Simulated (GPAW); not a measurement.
BeTe:

```
CELL_PARAMETERS angstrom
0.00000 2.77000 2.77000
2.77000 0.00000 2.77000
2.77000 2.77000 0.00000
ATOMIC_POSITIONS crystal
Te 0.75000 0.75000 0.75000
Be 0.00000 0.00000 0.00000
```

```yaml
Program: GPAW 26.7.0
Task: relaxation of cell and atoms
Functional: PBEsol
Potentials_or_basis: PAW data sets generated in the run's folder for this functional
Cutoff: 800 eV
Basis: pw
k_mesh: 8 × 8 × 8
Occupations: fermi-dirac, width 0.05 eV
Spin: no spin polarisation
```

At the start: pressure 2.1 GPa; volume 21.25 Å³/atom.

How do energy, volume and symmetry change on relaxing?

Over 5 steps the energy falls by 4.6 meV/atom and the volume is 22.00 Å³/atom (+3.5 %); space group F-43m (No. 216, to 0.05 Å).

Step by step:
| step | energy change (eV) | largest force (eV/Å) | pressure (GPa) | volume (Å³) |
| --- | --- | --- | --- | --- |
| 1 | 0.0000 | 0.0000 | 2.12 | 42.51 |
| 2 | -0.0022 | 0.0000 | 1.83 | 42.69 |
| 3 | -0.0055 | 0.0000 | 1.30 | 43.03 |
| 4 | -0.0083 | 0.0000 | 0.63 | 43.48 |
| 5 | -0.0091 | 0.0000 | -0.10 | 44.00 |

Final structure:
```cif
data_structure
_symmetry_space_group_name_H-M 'P 1'
_symmetry_Int_Tables_number 1
_cell_length_a 3.9625
_cell_length_b 3.9625
_cell_length_c 3.9625
_cell_angle_alpha 60.000
_cell_angle_beta 60.000
_cell_angle_gamma 60.000
_cell_volume 44.00
loop_
_atom_site_label
_atom_site_type_symbol
_atom_site_fract_x
_atom_site_fract_y
_atom_site_fract_z
_atom_site_occupancy
Te1 Te 0.75000 0.75000 0.75000 1
Be1 Be 0.00000 0.00000 0.00000 1
```

Caveat: the real-space grid changes only in steps as the cell moves.

Time and hardware: the PBEsol cell relaxation behind this (2 atoms in its input) needed 2.2 min of wall time on one thread of AMD EPYC 7571. The host was shared with other jobs, which can slow a run.
